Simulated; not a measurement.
# ThTe: response to strain

Aim: deform ThTe (x and y strained by +4 %, z held) and compute stress, forces and field gradients with LAPW, PAW and all-electron datasets made for the crystal.

Computed with an electronic-structure code (DFT PBE, scalar-relativistic, unless a step's input says otherwise).

## Step 1: The system as given

It takes space group Pm-3m (No. 221, cubic). The conventional cell has a = 3.827 Å, b = 3.827 Å, c = 3.827 Å, α = 90.00°, β = 90.00°, γ = 90.00°. Th (site symmetry m-3m) is surrounded by 8 Te at 3.31 Å. Te (site symmetry m-3m) is surrounded by 8 Th at 3.31 Å.

Structure file:

```cif
data_structure
_symmetry_space_group_name_H-M 'Pm-3m'
_symmetry_Int_Tables_number 221
_cell_length_a 3.8270
_cell_length_b 3.8270
_cell_length_c 3.8270
_cell_angle_alpha 90.000
_cell_angle_beta 90.000
_cell_angle_gamma 90.000
_cell_volume 56.05
loop_
_atom_site_label
_atom_site_type_symbol
_atom_site_symmetry_multiplicity
_atom_site_Wyckoff_symbol
_atom_site_fract_x
_atom_site_fract_y
_atom_site_fract_z
_atom_site_occupancy
Th1 Th 1 a 0.00000 0.00000 0.00000 1
Te1 Te 1 b 0.50000 0.50000 0.50000 1
```

The file gives the conventional cell by its symmetry; the runs use the cell typed in the input.

Atoms are numbered in the order of the input: Th1, Te2.

## Step 2: The deformed structure

Space group Pm-3m before, P4/mmm after.

## Step 3: Full-potential LAPW

File input.yaml:

```yaml
crystal:
  lattice:
    - [3.98008, 0.0, 0.0]
    - [0.0, 3.98008, 0.0]
    - [0.0, 0.0, 3.827]
  atoms:
    - { symbol: Th, position: [0.0, 0.0, 0.0] }
    - { symbol: Te, position: [0.5, 0.5, 0.5] }
kpoints:
  mp_grid: { grid: [11, 11, 11] }
scf:
  occupations: { method: fermi_dirac, width: 0.05 }
hamiltonian:
  xc: pbe
  pseudopotentials: { kind: all_electron, lapw: { basis_error: 0.00025 } }
output:
  forces: true
  stress: true
  eigenvalues: true
```

## Step 4: PAW on the default files

input.yaml, as its differences from that of step 3:

```diff
@@ -14,3 +14,3 @@
   xc: pbe
-  pseudopotentials: { kind: all_electron, lapw: { basis_error: 0.00025 } }
+  pseudopotentials: { kind: paw }
 output:
@@ -19 +19,2 @@
   eigenvalues: true
+  efg: { contact_densities: true }
```

## Step 5: All-electron PAW on datasets made for the crystal

input.yaml, as its differences from that of step 4:

```diff
@@ -14,3 +14,3 @@
   xc: pbe
-  pseudopotentials: { kind: paw }
+  pseudopotentials: { kind: all_electron, datasets: crystal }
 output:
```

(Steps that only read results are left out.)

Q: Predict the outcome of this session. Wanted: pressure; largest shear or deviatoric stress.

The runs gave:

```
                                 quantity                                              value
                                 pressure  LAPW -4.16, PAW -4.20, crystal datasets -4.16 GPa
largest shear or deviatoric stress (LAPW)                                           2.65 GPa
```

**Reading.** The largest part of the stress beyond the pressure is 2.65 GPa in size, in the zz component; the atoms are carried along and not relaxed. No run of the undeformed cell stands beside it, so the pressure holds what the given cell had before the change. PAW: stress within 0.05 GPa of LAPW. Crystal datasets: stress within 0.01 GPa of LAPW. Spin-orbit coupling is left out, though the cell holds Th; in elements this heavy it can shift bands and gaps by tenths of an eV.

Timing: 3 timed runs behind this (inputs of 2 atoms) took 7.7 to 25 s of wall time each, on one thread (processor not recorded). The program was a development build.
